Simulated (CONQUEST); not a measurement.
**InAs under changes of volume**

One of the cells (28.529 Å³/atom); the others are scaled copies at fixed shape and fractional positions:

```xyz
8
Lattice="4.3114 0.0000 0.0000 0.0000 7.0888 0.0000 0.0000 0.0000 7.4676" Properties=species:S:1:pos:R:3 pbc="T T T"
In    0.0000    0.0042    4.9784
In    2.1557    0.0042    1.2446
In    0.0000    3.5486    2.4892
In    2.1557    3.5486    6.2230
As    0.0000    2.6577    4.9784
As    2.1557    2.6577    1.2446
As    0.0000    6.2021    2.4892
As    2.1557    6.2021    6.2230
```

Measurements of this composition are mostly on another form, of space group No. 216.

```yaml
Program: CONQUEST 1.3
Functional: PBE
Potentials_or_basis: PseudoDojo NC PBE, SZP, grid of 48 × 72 × 72 points
k_mesh: 6 × 4 × 4
Occupations: fermi-dirac, width 0.05 eV
Spin: no spin polarisation
```

```csv
volume (Å³/atom),energy over the lowest point (meV/atom),pressure (GPa),largest force (eV/Å)
26.817,100.25,8.9,0.044
27.387,71.62,7.3,0.038
27.958,48.37,5.8,0.030
28.529,30.10,4.5,0.028
29.099,?,?,?
29.670,6.27,2.2,0.023
30.240,0.00,1.3,0.016
```

Question: What does the run at 29.099 Å³/atom give?

Answer: Energy over the lowest point 16.26 meV/atom; pressure 3.3 GPa; largest force 0.029 eV/Å.

Worked out: A Birch-Murnaghan fit of order 3 (a polynomial in V^(-2/3)) to the other rows has its minimum at 31.12 Å³/atom, just outside them, with B0 = V·E''(V) = 43 GPa and B' = 4.5 at fixed shape and positions, which overstates the stiffness. It gives 16.20 meV/atom at 29.099 Å³/atom, against the run's 16.26, and -dE/dV = 3.3 GPa, against 3.3.

Energies are extrapolated to zero smearing.

Caveats: the atomic basis is small; the basis of atomic orbitals isn't converged, which shifts pressures, moduli and gaps.

Run times: 7 timed runs behind this (PBE equation of state) needed 69 to 76 s of wall time each (median 73 s), on one thread of Intel Xeon Platinum 8488C (Sapphire Rapids). Launch command: `Conquest`. The hosts were shared, so the times are rough.
